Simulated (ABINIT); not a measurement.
Input of an ABINIT 10.8.3 (patched build) run:

The input run.abi:

```
# Pseudopotentials
pp_dirpath "./"
pseudos "Ba.GGA_PBE-JTH.xml, Fe.GGA_PBE-JTH.xml, O.GGA_PBE-JTH.xml"

# Structure
acell 7.596699021 7.596699021 7.596699021
rprim
     1.0000000000     0.0000000000     0.0000000000
     0.0000000000     1.0000000000     0.0000000000
     0.0000000000     0.0000000000     1.0000000000
ntypat 3
znucl 56 26 8
natom 5
typat 1 2 3 3 3
xred
     0.0000000000     0.0000000000     0.0000000000
     0.5000000000     0.5000000000     0.5000000000
     0.5000000000     0.0000000000     0.5000000000
     0.0000000000     0.5000000000     0.5000000000
     0.5000000000     0.5000000000     0.0000000000

# Plane-wave basis
ecut 23.0
pawecutdg 45.0

# k points
kptopt 1
ngkpt 3 3 3
nshiftk 1
shiftk 0.0 0.0 0.0

# Exchange and correlation
ixc 11

# Bands and occupations
nband 28
occopt 3
tsmear 0.05 eV

# Spin
nsppol 2
spinat
     0.0000000000     0.0000000000     0.0000000000
     0.0000000000     0.0000000000     3.0000000000
     0.0000000000     0.0000000000     0.0000000000
     0.0000000000     0.0000000000     0.0000000000
     0.0000000000     0.0000000000     0.0000000000

# SCF cycle
nstep 100
tolvrs 1.0e-9

# Output
iomode 3
prtwf 0
prtden 0
prteig 0
prtebands 0
enunit 2
prtvol 2
```

Potentials or basis: JTH PAW PBE v2.0.

Command:

```sh
$ abinit run.abi > log 2>&1
```

**Question.** Predict the band gap on the k mesh.

**Answer.** None (metal or under the smearing width).

**Question.** Estimate the net moment.

**Answer.** 3.55 μB per cell.

Caveat: the k mesh is coarse (spacing up to 0.52 Å⁻¹), so the values aren't converged; this set's barium file shifts pressures by 1.5 GPa and gaps by 0.1 eV against other sets; a cell with one magnetic atom can't hold antiferromagnetic order, which such compounds often take; semilocal functionals often make such compounds metallic where correlation or magnetic order opens a gap, which also shifts bond lengths. With open d or f shells a metallic result of PBE can be an artefact of self-interaction; +U or a hybrid may open a gap.

Run time: the PBE single point behind this (5 atoms in its input) needed 97 s (wall time) on one thread of Arm Neoverse N1. The host was shared, so the time is rough.
